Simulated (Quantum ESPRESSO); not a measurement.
TiRh under changes of volume

One of the cells (14.955 Å³/atom); the others are scaled copies at fixed shape and fractional positions:

```xyz
2
Lattice="2.9880 0.0000 0.0000 0.0000 2.9880 0.0000 0.0000 0.0000 3.3500" Properties=species:S:1:pos:R:3 pbc="T T T"
Rh    0.0000    0.0000    0.0000
Ti    1.4940    1.4940    1.6750
```

```yaml
Program: Quantum ESPRESSO 7.5
Functional: LDA
Potentials_or_basis: GBRV 1.5 LDA
Cutoff: 612 eV
Density_cutoff: 4898 eV
k_mesh: 9 × 9 × 8
Occupations: fermi-dirac, width 0.05 eV
Spin: no spin polarisation
```

```csv
volume (Å³/atom),energy over the lowest point (meV/atom),pressure (GPa)
14.057,0.00,0.5
14.356,3.41,-4.1
14.656,14.87,-8.2
14.955,33.50,-11.8
15.254,?,?
15.553,89.34,-17.9
15.852,125.19,-20.4
```

Q: What does the run at 15.254 Å³/atom give?

A: Energy over the lowest point 58.58 meV/atom; pressure -15.0 GPa.

Worked out: A Birch-Murnaghan fit of order 3 (a polynomial in V^(-2/3)) to the other rows has its minimum at 14.09 Å³/atom with B0 = V·E''(V) = 225 GPa and B' = 4.4 at fixed shape and positions, which overstates the stiffness. It gives 58.56 meV/atom at 15.254 Å³/atom, against the run's 58.58, and -dE/dV = -15.0 GPa, against -15.0.

Energies are extrapolated to zero smearing.

Time and hardware: 7 timed runs behind this (LDA single point; inputs of 2 atoms) took 13 to 17 s of wall time each (median 15 s), on 2 MPI ranks of Intel Xeon Platinum 8488C (Sapphire Rapids). Launch command: `OMP_NUM_THREADS=1 mpirun -n 2 pw.x -nk 2 -in pw.in > pw.out`. The hosts were shared with other jobs.
